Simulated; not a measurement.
**Cd2SeS under changes of volume**

One of the cells (28.023 Å³/atom); the others are scaled copies at fixed shape and fractional positions:

```
Cd Se S
1.0
     4.29765    0.00000    0.00000
    -2.14883    3.72188    0.00000
     0.00000    0.00000    7.00787
Cd Se S
2 1 1
Cartesian
  0.0000 2.4813 0.0676
  0.0000 0.0000 3.4354
  0.0000 2.4813 4.3851
  0.0000 0.0000 0.8576
```

The cell comes from a database or a generator and needn't be the stable form of this composition.

```yaml
Program: an electronic-structure code
Functional: PBEsol
Potentials_or_basis: all-electron LAPW, scalar-relativistic
Cutoff: 267 eV (chosen from the basis error)
Basis_error_allowed: 0.001 eV/atom
k_mesh: 7 × 7 × 4
Occupations: fermi-dirac, width 0.05 eV
Spin: no spin polarisation
```

```csv
volume (Å³/atom),energy over the lowest point (meV/atom),pressure (GPa),gap on the mesh (eV),largest force (eV/Å)
26.342,0.00,0.1,0.69,0.060
26.902,1.64,-1.0,0.65,0.049
27.463,7.04,-2.0,0.60,0.040
28.023,?,?,?,?
28.584,27.47,-3.7,0.52,0.023
29.144,41.78,-4.4,0.48,0.030
29.705,58.40,-5.1,0.44,0.042
```

What does the run at 28.023 Å³/atom give?

Energy over the lowest point 15.78 meV/atom; pressure -2.9 GPa; gap on the mesh 0.56 eV; largest force 0.031 eV/Å.

Worked out: A Birch-Murnaghan fit of order 3 (a polynomial in V^(-2/3)) to the other rows has its minimum at 26.40 Å³/atom with B0 = V·E''(V) = 57 GPa and B' = 4.7 at fixed shape and positions, which overstates the stiffness. It gives 15.77 meV/atom at 28.023 Å³/atom, against the run's 15.78, and -dE/dV = -2.9 GPa, against -2.9. A straight line through the other rows of the gap, of slope -2.09 eV per unit of ln V (its deformation potential), gives 0.56 eV, against the run's 0.56.

Energies are extrapolated to zero smearing.

Spin-orbit coupling on Cd, Se is left out.

Time and hardware: 7 timed runs behind this (PBEsol single point; inputs of 4 atoms) took 34 to 39 s of wall time each (median 38 s), on 2 threads of Arm Neoverse V2. Launch command: `dft run input.yaml --threads 2 --pin off --max-ram 8192MiB --backend cpu --events-out ev --progress --plain --runs-dir out`. The hosts were shared with other jobs. The program was a development build.
